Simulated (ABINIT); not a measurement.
A calculation with ABINIT 10.8.3 (patched build) of VIr (native input, structure from a POSCAR):

run.abi

```
# Pseudopotentials
pp_dirpath "./"
pseudos "Ir.GGA_PBE-JTH.xml, V.GGA_PBE-JTH.xml"

# Structure
structure "poscar:POSCAR"
natom 2

# Plane-wave basis
ecut 16.0
pawecutdg 32.0

# k points
kptopt 1
ngkpt 10 10 7
nshiftk 1
shiftk 0.0 0.0 0.0

# Exchange and correlation
ixc 11

# Bands and occupations
nband 19
occopt 3
tsmear 0.00183747

# Spin
nsppol 2
spinat
     0.0000000000     0.0000000000     0.6000000000
     0.0000000000     0.0000000000     2.0000000000

# SCF cycle
nstep 100
tolvrs 1.0e-9

# Output
iomode 3
prtwf 0
prtden 0
prteig 0
prtebands 0
```

File POSCAR:

```
VIr
1.0
    2.7697372619      0.0000000000      0.0000000000
    0.0000000000      2.7697372619      0.0000000000
    0.0000000000      0.0000000000      3.6510000000
Ir V
1 1
Direct
    0.0000000000      0.0000000000      0.0000000000  Ir
    0.5000000000      0.5000000000      0.5000000000  V
```

Potentials or basis: JTH PAW PBE v2.0.

The run is started by

```console
$ abinit run.abi > log 2>&1
```

Question: Write the same calculation in another form: ASE script, structure from a POSCAR.

Answer: As run:

The input run.py:

```python
import json, os
import numpy as np
from ase.units import GPa
from ase.calculators.abinit import Abinit, AbinitProfile
from ase.io import read

atoms = read('POSCAR')
atoms.set_initial_magnetic_moments([0.6, 2.0])

profile = AbinitProfile(command='abinit', pp_paths=[os.path.abspath('pseudos')])
params = dict(
    pps='pawxml', xc='PBE',
    ecut=435.3822,
    pawecutdg=870.7644,
    kptopt=1,
    ngkpt=[10, 10, 7],
    nshiftk=1,
    shiftk=[0.0, 0.0, 0.0],
    ixc=11,
    nband=19,
    occopt=3,
    tsmear=0.05,
    nstep=100,
    tolvrs=1e-09,
    prtwf=0,
    prtden=0,
)

atoms.calc = Abinit(profile=profile, directory='run', **params)
energy = atoms.get_potential_energy()
forces = atoms.get_forces()
stress = atoms.get_stress()
print(f'energy {energy:.6f} eV')
print('forces (eV/A)')
print(np.round(forces, 5))
print('stress (GPa, Voigt, tension positive)', np.round(stress / GPa, 4))
json.dump(dict(energy=energy, forces=forces.tolist(), stress=stress.tolist(), cell=atoms.cell.tolist(), frac=atoms.get_scaled_positions(wrap=False).tolist()), open('results.json', 'w'))
```

Contents of POSCAR:

```
VIr
1.0
    2.7697372619      0.0000000000      0.0000000000
    0.0000000000      2.7697372619      0.0000000000
    0.0000000000      0.0000000000      3.6510000000
Ir V
1 1
Direct
    0.0000000000      0.0000000000      0.0000000000
    0.5000000000      0.5000000000      0.5000000000
```

Potentials or basis: JTH PAW PBE v2.0.

Launch:

```bash
$ python run.py
```

Both were run:

|  | native input, structure from a POSCAR | ASE script, structure from a POSCAR |
| --- | --- | --- |
| Pressure | -1.8 GPa | -1.8 GPa |
| Band gap on the k mesh | none (metal or under the smearing width) | none (metal or under the smearing width) |
| Net moment | 0.00 μB per cell | 0.00 μB per cell |
| Valence electrons inside the program's atomic spheres | Ir 13.63; V 11.18 | Ir 13.63; V 11.18 |

Keys that steer only the numerical path or the files written may differ.

Caveat: small starting moments can end in a higher magnetic state in this program.

Cost: of two timed runs behind this (PBE single point; inputs of 2 atoms), the shorter took 97 s of wall time and the longer 98 s, on one thread of Arm Neoverse V1. The hosts were shared with other jobs.
